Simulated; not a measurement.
Ionic part of the dielectric constant of CsI at 22 GPa, mode by mode

Method: DFT PBEsol, scalar-relativistic, plane waves, PAW. Cutoff 420 eV, 6×6×6 k-points (Γ-centred), fixed occupations. No spin polarisation. Phonons by linear response, acoustic sum rule imposed.

The structure is cubic, space group Fm-3m (No. 225). The conventional cell has a = 6.393 Å, b = 6.393 Å, c = 6.393 Å, α = 90.00°, β = 90.00°, γ = 90.00°. Cs (site symmetry m-3m) has 6 I at 3.20 Å as nearest neighbours. I (site symmetry m-3m) has 6 Cs at 3.20 Å as nearest neighbours.

Spin–orbit coupling is left out, which matters for heavy elements. Other phases may be more stable at this pressure.

The primitive cell has V = 65.31 Å³ and ε∞,xx = 4.499. Each polar mode adds Δε = (4.92064×10⁷/V)·S/ν² along x, with S its oscillator strength in e²/amu, ν in cm⁻¹ and V in Å³.

Q: From these modes, find each Δε and ε0,xx.
| ν (cm⁻¹) | S_xx (e²/amu) |
| --- | --- |
| 157.4 | 0.02355 |

A:
```csv
ν (cm⁻¹),Δε
157.4,0.72
```

The sum is 0.716, so ε0,xx = 5.21; the run's tensor has 5.22.

Q: Where do the longitudinal modes lie for a wave vector along x?

A: At 169 cm⁻¹. The Lyddane–Sachs–Teller product Π(ν_LO/ν_TO)² = 1.16 matches ε0/ε∞ = 1.16.

This rock-salt form isn't the usual stable structure of the compound at low pressure.

Time and hardware: the PBEsol phonon run behind this needed 42 s on one thread (processor not recorded). The program was a development build.
